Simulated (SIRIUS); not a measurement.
Crystal: HgF2.

```
Hg F
1.0
     0.00000    2.77000    2.77000
     2.77000    0.00000    2.77000
     2.77000    2.77000    0.00000
Hg F
1 2
Cartesian
  0.0000 0.0000 0.0000
  4.1550 4.1550 4.1550
  1.3850 1.3850 1.3850
```

- Program: SIRIUS 7.10.0
- Task: single point
- Functional: PBEsol
- Potentials or basis: PseudoDojo 0.4.1 PBEsol standard (scalar relativistic)
- Cutoff: 1152 eV
- Density cutoff: 4606 eV
- k mesh: 8 × 8 × 8
- Occupations: fermi-dirac, width 0.05 eV
- Spin: no spin polarisation

On this cell: pressure -0.4 GPa; largest force zero by symmetry; band gap on the k mesh 0.80 eV.

The same run follows on a disturbed copy (atoms moved at random, drawn with an rms of 0.05 Å):

```
Hg F
1.0
     0.00000    2.77000    2.77000
     2.77000    0.00000    2.77000
     2.77000    2.77000    0.00000
Hg F
1 2
Direct
  0.98158 0.00135 0.00099
  0.75541 0.74849 0.74728
  0.25598 0.25760 0.24330
```

Question: What changes?

Answer: The energy moves by +5.5 meV/atom; pressure 0.0 GPa; largest force 0.354 eV/Å; band gap on the k mesh 0.77 eV.

Forces in eV/Å, atoms in the order of the input:
```
Hg  -0.054  0.205  0.284
F    0.019 -0.112 -0.085
F    0.035 -0.093 -0.199
```

Stress tensor (GPa, compression positive):
```
 0.06 -0.07 -0.06
-0.07 -0.04  0.25
-0.06  0.25 -0.11
```

Caveats: spin-orbit coupling is left out, which moves the levels of the heavy elements.

A k mesh can miss the band edges.

Timing: of two timed runs behind this (PBEsol single point; inputs of 3 atoms), the shorter needed 61 s of wall time and the longer 10 min, on one thread of Arm Neoverse V2. The hosts were shared with other jobs.
